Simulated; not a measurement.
# ZnNi: course of a relaxation

Level of theory: DFT PBEsol, scalar-relativistic, plane waves, PAW. (420 eV cutoff, 14×14×14 k-mesh, Gaussian smearing of 0.10 eV, no spin polarisation)

What was changed: uniaxial strain along c, with a, b and atoms relaxed: +4.0 %.

Input:

```yaml
crystal:
  lattice:
    - [2.813226839, 0.0, 0.0]
    - [0.0, 2.813226839, 0.0]
    - [0.0, 0.0, 2.9553090026]
  atoms:
    - { symbol: Zn, position: [0.5, 0.5, 0.5] }
    - { symbol: Ni, position: [0.0, 0.0, 0.0] }
basis:
  ecutwfc: 420
kpoints:
  mp_grid: { grid: [14, 14, 14] }
hamiltonian:
  xc: pbesol
scf:
  occupations: { method: gaussian, width: 0.1 }
output:
  forces: true
  stress: true
  eigenvalues: true
relax:
  adjacent_minimum: "off"
  f_tol: 0.008
  max_steps: 40
  cell: { stress_tol: 0.05, fix: [c, angles] }
```

F is the free energy. Steps run on the plane waves of an earlier cell, but the last one, and at times one on the way, on a freshly chosen basis, so a repeated geometry can differ a little in energy. The held parts of the cell keep their stress, so P needn't end at zero.

Steps:

```tsv
step	F − F(1) (eV)	largest force component (eV/Å)	V (Å³/atom)	P (GPa)
1	0.0000	0.000	11.695	-3.18
2	-0.0050	0.000	11.562	-1.36
3	-0.0069	0.000	11.416	0.81
4	-0.0069	0.000	11.423	0.70
5	-0.0065	0.000	11.423	0.71
```

Relaxed structure:

```cif
data_structure
_symmetry_space_group_name_H-M 'P 1'
_symmetry_Int_Tables_number 1
_cell_length_a 2.7804
_cell_length_b 2.7804
_cell_length_c 2.9553
_cell_angle_alpha 90.000
_cell_angle_beta 90.000
_cell_angle_gamma 90.000
_cell_volume 22.85
loop_
_atom_site_label
_atom_site_type_symbol
_atom_site_fract_x
_atom_site_fract_y
_atom_site_fract_z
_atom_site_occupancy
Zn1 Zn 0.50000 0.50000 0.50000 1
Ni1 Ni 0.00000 0.00000 0.00000 1
```

It takes space group P4/mmm (No. 123, tetragonal). Conventional cell: a = 2.780 Å, b = 2.780 Å, c = 2.955 Å, α = 90.00°, β = 90.00°, γ = 90.00°. Around Zn (site symmetry 4/mmm) lie 8 Ni at 2.46 Å and 4 Zn at 2.78 Å. Around Ni (site symmetry 4/mmm) lie 8 Zn at 2.46 Å and 4 Ni at 2.78 Å.

The run converged. The run took roughly 16 core-seconds.